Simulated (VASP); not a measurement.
A run of VASP 6.6.1 is set up as follows.

INCAR

```
  ALGO = Normal
  EDIFF = 1E-8
  ENCUT = 600
  GGA = PS
  IBRION = 8
  ISIF = 2
  ISMEAR = 0
  LASPH = True
  LCHARG = False
  LEPSILON = True
  LREAL = False
  LWAVE = False
  NELM = 80
  NSW = 1
  PREC = Accurate
  SIGMA = 0.02
```

The input KPOINTS:

```
k-points
0
Gamma
  6 6 6
```

The input POSCAR:

```
SrZrO3
1.0
    4.1321200000      0.0000000000      0.0000000000
    0.0000000000      4.1321200000      0.0000000000
    0.0000000000      0.0000000000      4.1321200000
Sr Zr O
1 1 3
Direct
    0.5000000000      0.5000000000      0.5000000000
    0.0000000000      0.0000000000      0.0000000000
    0.0000000000      0.5000000000      0.0000000000
    0.0000000000      0.0000000000      0.5000000000
    0.5000000000      0.0000000000      0.0000000000
```

Potentials or basis: VASP PAW PBE potentials, release 64 (Sr_sv, Zr_sv, O).

Command:

```console
$ cat potpaw_PBE.64/Sr_sv/POTCAR potpaw_PBE.64/Zr_sv/POTCAR potpaw_PBE.64/O/POTCAR > POTCAR
$ mpirun -np 1 vasp_std > vasp.out
```

(1) Predict the electronic dielectric tensor (diagonal).

(2) What does it give for the Born charges (mean of the diagonal)?

(3) Estimate the band gap on the k mesh.

(4) Predict the most unstable mode.

Results:

(1) 4.65.

(2) Sr +2.58; Zr +6.01; O -2.86 e.

(3) 3.29 eV, indirect (least direct gap 3.56 eV).

(4) 80i cm⁻¹.

Caveat: some modes are imaginary.

The VASP run behind this (5 atoms in its input) took 18 min (wall time) on one MPI rank of Intel Xeon Platinum 8488C (Sapphire Rapids). The host was shared, so the time is rough.
